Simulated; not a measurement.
The cell is a 4-atom cell of InAgO2 started from a crystallographic database; cell and atoms were relaxed with r2SCAN. It is trigonal, R-3m (No. 166); a = 3.284 Å, c = 18.951 Å in the conventional setting, 14.75 Å³ an atom. Around In lie 6 O at 2.18 Å; around Ag lie 2 O at 2.08 Å; around O lie 1 Ag at 2.08 Å and 3 In at 2.18 Å.

```cif
data_structure
_symmetry_space_group_name_H-M 'R-3m:H'
_symmetry_Int_Tables_number 166
_cell_length_a 3.2843
_cell_length_b 3.2843
_cell_length_c 18.9508
_cell_angle_alpha 90.000
_cell_angle_beta 90.000
_cell_angle_gamma 120.000
_cell_volume 177.02
loop_
_atom_site_label
_atom_site_type_symbol
_atom_site_symmetry_multiplicity
_atom_site_Wyckoff_symbol
_atom_site_fract_x
_atom_site_fract_y
_atom_site_fract_z
_atom_site_occupancy
In1 In 3 b 0.66667 0.33333 0.83333 1
Ag1 Ag 3 a 0.00000 0.00000 0.00000 1
O1 O 6 c 0.33333 0.66667 0.77664 1
```

The questions ask for values computed with an electronic-structure code on this geometry. Non-magnetic throughout; all numbers are computed.

Given (10×10×10 mesh): LDA gives an indirect gap of 0.26 eV, from S₂–F (0.57 of the way from S₂) to Γ; the least direct gap is 0.96 eV at Γ.

Problem. What does PBE+SOC give for the gap (10×10×10 mesh)?

Solution. PBE+SOC gives an indirect gap of 0.33 eV, from S₂–F (0.57 of the way from S₂) to Γ; the least direct gap is 1.03 eV at Γ. Spin-orbit coupling itself accounts for -0.01 eV. The gap differs by +0.07 eV from LDA's.

Problem. What does r2SCAN give for the gap (10×10×10 mesh)?

Solution. The r2SCAN gap is indirect, 0.73 eV (S₂–F (0.57 of the way from S₂) to Γ), below the direct gap of 1.51 eV at Γ. The gap differs by +0.47 eV from LDA's.

Problem. Estimate the gap with HSE06 on 6×6×6.

Solution. With HSE06 the valence top lies at S₂–F (0.57 of the way from S₂) and the conduction bottom at Γ, 1.62 eV higher; the smallest vertical gap, at Γ, is 2.52 eV. The gap differs by +1.36 eV from LDA's.

Problem. Estimate the gap with DDH-PBE0 on 6×6×6.

Solution. The DDH-PBE0 gap is indirect, 1.72 eV (S₂–F (0.57 of the way from S₂) to Γ), below the direct gap of 2.58 eV at Γ. The share of exact exchange is 0.177. The gap differs by +1.46 eV from LDA's.

Problem. Roughly how does the cost of the HSE06 run (6×6×6) compare with r2SCAN's (10×10×10)?

Solution. About 13 times as much (12 core-minutes against 50 core-seconds, on a shared machine).

Only the levels marked +SOC include spin-orbit coupling.

Where an edge lies off the special points, it is a point of the mesh or the k point where a search put PBE's edge or least direct gap, reused for the other functionals, whose own edges may lie a little apart.
